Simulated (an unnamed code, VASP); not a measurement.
This is a calculation of ZrO2 for the unnamed code.

Contents of input.yaml:

```yaml
crystal:
  lattice:
    - [3.5961, 0.0, 0.0]
    - [0.0, 3.5961, 0.0]
    - [0.0, 0.0, 5.177]
  atoms:
    - { symbol: Zr, position: [0.5, 0.5, 0.5] }
    - { symbol: Zr, position: [0.0, 0.0, 0.0] }
    - { symbol: O, position: [0.5, 0.0, 0.797] }
    - { symbol: O, position: [0.5, 0.0, 0.297] }
    - { symbol: O, position: [0.0, 0.5, 0.703] }
    - { symbol: O, position: [0.0, 0.5, 0.203] }
hamiltonian:
  xc: pbe
  pseudopotentials: { kind: paw }
kpoints:
  mp_grid: { grid: [7, 7, 5] }
scf:
  occupations: { method: gaussian, width: 0.015 }
output:
  forces: true
  stress: true
  eigenvalues: true
```

Potentials or basis: unnamed-code PAW.

Command:

```bash
$ dft run input.yaml --threads 2 --pin off --max-ram 5632MiB --backend cpu --events-out ev --progress --plain --runs-dir out
```

Task: Translate it to VASP 6.6.1. Potentials there: VASP PAW PBE potentials, release 64 (Zr_sv, O).

Result: As run (the cutoff follows the program's own potentials):

Contents of INCAR:

```
SYSTEM = ZrO2
  ALGO = Normal
  EDIFF = 1E-7
  ENCUT = 520
  GGA = PE
  ISIF = 2
  ISMEAR = 0
  LASPH = .True.
  LCHARG = .False.
  LREAL = .False.
  LWAVE = .False.
  NBANDS = 33
  NELM = 80
  PREC = Accurate
  SIGMA = 0.015
```

KPOINTS

```
k-points
0
Gamma
  7 7 5
  0 0 0
```

The input POSCAR:

```
ZrO2
1.0
    3.5961000000      0.0000000000      0.0000000000
    0.0000000000      3.5961000000      0.0000000000
    0.0000000000      0.0000000000      5.1770000000
Zr O
2 4
Direct
    0.5000000000      0.5000000000      0.5000000000
    0.0000000000      0.0000000000      0.0000000000
    0.5000000000      0.0000000000      0.7970000000
    0.5000000000      0.0000000000      0.2970000000
    0.0000000000      0.5000000000      0.7030000000
    0.0000000000      0.5000000000      0.2030000000
```

Potentials or basis: VASP PAW PBE potentials, release 64 (Zr_sv, O).

Launch:

```sh
$ cat potpaw_PBE.64/Zr_sv/POTCAR potpaw_PBE.64/O/POTCAR > POTCAR
$ mpirun -np 1 vasp_std > vasp.out
```

Both were run:

|  | VASP | unnamed code | unnamed code less VASP |
| --- | --- | --- | --- |
| gap on the k mesh at the Fermi level (eV) | 4.01 | 4.02 | +0.008 |
| least direct gap on the mesh (eV) | 4.12 | 4.13 | +0.009 |
| pressure (GPa) | 5.6 | 5.3 | -0.37 |
| largest component of the traceless stress (GPa) | 0.57 | 0.63 | +0.060 |
| rms of the force components (eV/Å) | 0.012 | 0.019 | +0.0075 |

Atom by atom the forces differ by 0.008 eV/Å (rms over components). With one functional, cell and mesh, what is left measures potentials, basis and numerics.

Caveats: an odd mesh through Γ misses points on the zone boundary, where band edges often lie (VASP); odd divisions of the mesh miss points on the zone boundary, where band edges often lie, so the gap on the mesh can be too wide (unnamed code); the pressure holds a Pulay correction of +0.7 GPa for the finite cutoff (unnamed code).

Time and hardware:

- unnamed code: 0.85 s of wall time on 2 threads of an Intel Xeon 6975P-C (Granite Rapids), started by `dft run input.yaml --threads 2 --pin off --max-ram 5632MiB --backend cpu --events-out ev --progress --plain --runs-dir out`.

Each run was timed once on a shared host, so it is rough. A time includes anything else that the run computed. The unnamed code was a development build. These times show the scale of the cost.
